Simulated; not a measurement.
YF3: Electric field gradients

The cell is an entry of the Crystallography Open Database (COD) whose atoms were relaxed with PBE, the cell held.

Space group Pnma (No. 62); a = 6.3537, b = 6.8545, c = 4.3953 Å.

```csv
site,Wyckoff,site symmetry,x,y,z
Y,4c,.m.,0.3689,0.2500,0.0603
F5,4c,.m.,0.5231,0.2500,0.5903
F9,8d,1,0.1657,0.0629,0.3778
```

One atom of each set is listed.

All values are calculated (DFT, PBE, plane waves and PAW, scalar-relativistic, 420 eV cutoff, Γ-centred 3×3×5 k-points, Fermi–Dirac smearing 0.02 eV), not measured.

C_Q = eQV_zz/h, which is 24.18 MHz for Q = 1 b and V_zz = 10²¹ V/m²; η = (V_xx − V_yy)/V_zz.

| site | atoms | first shell | V_xx, V_yy, V_zz (10²¹ V/m²) | η | C_Q (MHz) |
| --- | --- | --- | --- | --- | --- |
| Y | 4 | 9 F at 2.29–2.53 Å | -1.62, -5.13, 6.76 | 0.52 | – |
| F5 | 4 | 3 Y at 2.29–2.53 Å | 1.59, 4.01, -5.60 | 0.43 | – |
| F9 | 8 | 3 Y at 2.29–2.30 Å | 1.38, 3.87, -5.25 | 0.47 | – |

At F5 and F9 V_zz stands upright on the plane through its three neighbours (within 3°) in each case.

Y, F have no stable isotope with a ground-state quadrupole moment in the table, so no C_Q is given.

Without spin–orbit coupling (the program notes it for Y) the gradients can shift by some per cent, and by up to a factor of two, as the program warns.

The relaxation (4 steps) took 40 s of wall time (40 s of CPU time) and 0.59 GiB at its peak, on 1 thread of Intel Xeon Platinum 8259CL CPU @ 2.50GHz (Skylake/Cascade Lake) (x86_64; 44 cores open to the job, memory cap 2.5 GiB, no GPU), a shared host with a load of 0.5 a core.
